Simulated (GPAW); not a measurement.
Crystal: MgBr2.

```
Br Mg
1.0
     3.81000    0.00000    0.00000
    -1.90500    3.29956    0.00000
     0.00000    0.00000    6.26000
Br Mg
2 1
Direct
  0.66667 0.33333 0.75000
  0.33333 0.66667 0.25000
  0.00000 0.00000 0.00000
```

```yaml
Program: GPAW 26.7.0
Task: relaxation of cell and atoms
Functional: PBEsol
Dispersion: D4
Potentials_or_basis: PAW data sets generated in the run's folder for this functional
Cutoff: 800 eV
Basis: pw
k_mesh: 6 × 6 × 3
Occupations: fermi-dirac, width 0.05 eV
Spin: no spin polarisation
```

At the start: pressure -1.7 GPa; volume 26.23 Å³/atom.

**Question.** Where does the relaxation end?

**Answer.** Over 5 steps the energy falls by 8.9 meV/atom and the volume is 25.59 Å³/atom (-2.5 %); space group P-3m1 (No. 164, to 0.05 Å).

Step by step:
```csv
step,energy change (eV),largest force (eV/Å),pressure (GPa),volume (Å³)
1,0.0000,0.3946,-1.68,78.70
2,-0.0073,0.3403,-1.43,78.39
3,-0.0265,0.0019,0.19,76.61
4,-0.0266,0.0156,0.10,76.72
5,-0.0266,0.0176,0.08,76.76
```

Final structure:
```
Br Mg
1.0
     3.78479    0.00000    0.00000
    -1.89240    3.27773    0.00000
     0.00000    0.00000    6.18721
Br Mg
2 1
Direct
  0.66667 0.33333 0.75603
  0.33333 0.66667 0.24397
  0.00000 0.00000 0.00000
```

Caveat: the real-space grid changes only in steps as the cell moves.

The PBEsol+D4 cell relaxation behind this (3 atoms in its input) took 5 min of wall time on one thread of Intel Xeon at 2.5 GHz (Skylake/Cascade Lake). The host was shared, so the time is rough.
